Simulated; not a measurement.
# Formation energy of SO2

Computed with an electronic-structure code (plane waves, PAW, 420 eV cutoff): PBE, scalar-relativistic, no spin polarisation, 6×6×6 k-mesh, Gaussian smearing of 0.05 eV. The datasets are the program's generated set soft_2.

The chain of runs began from a measured cell (COD), expanded in volume. The relaxation kept the space group but changed the cell's proportions, one axis by 3 % at equal volume, so the results may not describe the measured structure. The database's entry of this formula in the relaxed cell's space group, Aea2, has axes of 5.940 × 6.070 × 6.140 Å and 18.45 Å³/atom (1952), the relaxed one 6.227 × 6.453 × 6.727 Å and 22.52.

Symmetry: Aea2, No. 41, orthorhombic system. Conventional cell: a = 6.453 Å, b = 6.227 Å, c = 6.727 Å, α = 90.00°, β = 90.00°, γ = 90.00°. S (site symmetry 2) is surrounded by 2 O at 1.46 Å. O (site symmetry 1) is surrounded by 1 S at 1.46 Å. (Neighbours are counted to 15 % beyond the shortest distance.)

The elements were computed in their standard states (gases as isolated molecules) with the same datasets, cutoff and functional. Absolute energies hang on the potentials; compare differences alone.

Energy of the relaxed cell (6 atoms, smearing extrapolated to zero): -4070.168 eV. Elements, in eV/atom: S -902.059, O -564.968.

**Question.** What is the formation energy?

**Answer.** [-4070.168 − (2 × -902.059 + 4 × -564.968)] / 6 = -1.03 eV/atom, or -99 kJ per mole of atoms.

The value is for 0 K, without zero-point energy and without any correction for the binding of gas molecules. Uncorrected semilocal values for oxides, chalcogenides and halides often miss by tenths of an eV an atom. A negative value shows stability against the elements alone, not against other compounds or structures.

The structure is built of weakly bound units, and this functional has no dispersion term, so their spacing and all that hangs on it (volume, the soft elastic constants, low modes, dielectric constants) are poorly given.

The PBE single point behind this (6 atoms in its input) took 38 s on 4 threads of Arm Neoverse V2, with a peak memory of 0.67 GiB. Command: `dft run input.yaml --threads 4 --pin off --max-ram 7168MiB --backend cpu --events-out ev --progress --plain --runs-dir out`. The host was shared, so the time is rough. The program was a development build.
